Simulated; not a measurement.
Method: DFT r2SCAN, scalar-relativistic, plane waves, PAW. All cells share a 500 eV cutoff and Γ-centred k meshes spaced at most 0.3 Å⁻¹ (0.19 for metals, 2π included).

These are static lattice energies at zero pressure. Larger cells and other orderings weren't all tried, so the list isn't exhaustive. For metals, differences of a few meV/atom aren't resolved. No run is spin-polarised.

13 distinct structures were compared, and only named types are asked about.

(1) Which is lower for Ag, the bcc or the omega structure, and by how much?

(2) Which is lower for Ag, the beta-tungsten (A15) or the dhcp structure, and by how much?

(3) Which is lower for Ag, the simple cubic or the beta-tungsten (A15) structure, and by how much?

Results:

(1) The bcc structure, by 31 meV/atom. It takes 17.4 Å³/atom against 17.7.

(2) The dhcp structure, by 95 meV/atom. It takes 17.3 Å³/atom against 17.8.

(3) The beta-tungsten (A15) structure, by 241 meV/atom. It takes 17.8 Å³/atom against 20.0.

Run times: 24 of the runs behind this (r2SCAN cell relaxation) needed 3 s to 4.6 min of wall time each (median 56 s), on 1 to 8 threads of various AMD EPYC, Arm Neoverse and Intel Xeon processors (where recorded). Some hosts were shared with other jobs. The program was a development build.
